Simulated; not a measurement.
# TaMo: straining the crystal, uniaxial strain along c

The task here is to estimate one member of a computed series from the others.

Method: DFT PBE, scalar-relativistic, plane waves, PAW.

2 further runs of the same task are left out: 2 set aside as unsound or not needed.

## The system as given

It takes space group Cmmm (No. 65, orthorhombic). The conventional cell has a = 3.236 Å, b = 4.659 Å, c = 4.482 Å, α = 90.00°, β = 90.00°, γ = 90.00°. Around Ta (site symmetry mmm) lie 4 Mo at 2.76 Å and 4 Ta at 2.84 Å. Mo (site symmetry mmm) has 4 Ta at 2.76 Å and 4 Mo at 2.84 Å as nearest neighbours.

As a file:

```
Ta Mo
1.0
     3.23591    0.00000    0.00000
     0.00000    4.65936    0.00000
     0.00000    0.00000    4.48177
Ta Mo
2 2
Direct
  0.50000 0.00000 0.50000
  0.00000 0.50000 0.50000
  0.00000 0.00000 0.00000
  0.50000 0.50000 0.00000
```

It goes back to an entry of the Materials Project, which need not be the stable form.

The unstrained cell comes from an earlier run at this level (4 atoms, E(σ→0) -29776.9353 eV, gap none (metal)).

The first run:

input.yaml

```yaml
crystal:
  lattice:
    - [3.2440037832, 0.0, 0.0]
    - [0.0, 4.6710105217, 0.0]
    - [0.0, 0.0, 4.4369546672]
  atoms:
    - { symbol: Ta, position: [0.5, 0.0, 0.5] }
    - { symbol: Ta, position: [0.0, 0.5, 0.5] }
    - { symbol: Mo, position: [0.0, 0.0, 0.0] }
    - { symbol: Mo, position: [0.5, 0.5, 0.0] }
basis:
  ecutwfc: 420
kpoints:
  mp_grid: { grid: [14, 10, 10] }
hamiltonian:
  xc: pbe
scf:
  occupations: { method: gaussian, width: 0.1 }
output:
  forces: true
  stress: true
  eigenvalues: true
relax:
  adjacent_minimum: "off"
  f_tol: 0.008
  max_steps: 40
  cell: { stress_tol: 0.015, fix: [c, angles] }
```

Steps of the session up to this table: At -1.0 %; At +1.0 %; At -2.0 %; At +2.0 %; Strain -3.0 %; The cell strained by +3.0 %.

One table of the session follows, with a row left open; its other results are not shown here.

Lengths are those of the vectors of the cell that was run; stresses in GPa:

| strain (%) | ΔE (meV/atom) | a (Å) | b (Å) | c (Å) |
| --- | --- | --- | --- | --- |
| -3.0 | 11.0 | 3.266 | 4.724 | 4.347 |
| -2.0 | ? | ? | ? | ? |
| -1.0 | 1.0 | 3.244 | 4.684 | 4.437 |
| +0.0 | 0.0 | 3.236 | 4.659 | 4.482 |
| +1.0 | 1.4 | 3.227 | 4.641 | 4.527 |
| +2.0 | 4.8 | 3.220 | 4.616 | 4.571 |
| +3.0 | 10.1 | 3.215 | 4.590 | 4.616 |

Estimate the missing values for strain (%) = -2.0.

Worked estimate for «ΔE (meV/atom)». A straight line through the neighbours (-3.0, 11.0) and (-1.0, 1.0) gives 11.0 + (1.0 − 11.0) × (-2.0 + 3.0) / (-1.0 + 3.0) = 6.0; a parabola fitted to 3 rows on both sides gives 4.7.

The run gave: ΔE (meV/atom): 4.6; a (Å): 3.254; b (Å): 4.704; c (Å): 4.392. In «ΔE (meV/atom)» the line misses by +1.4 and the parabola by +0.1.

ΔE is over the unstrained cell. Stress in GPa, positive in compression, on the Cartesian axes of the input. 

Wall time of the runs: PBE single point (4 atoms), 14 s; PBE cell relaxation (7 runs, 2 to 4 atoms), 40 to 52 s each. They ran on one thread (processor not recorded). This isn't a like-for-like benchmark. The program was a development build.
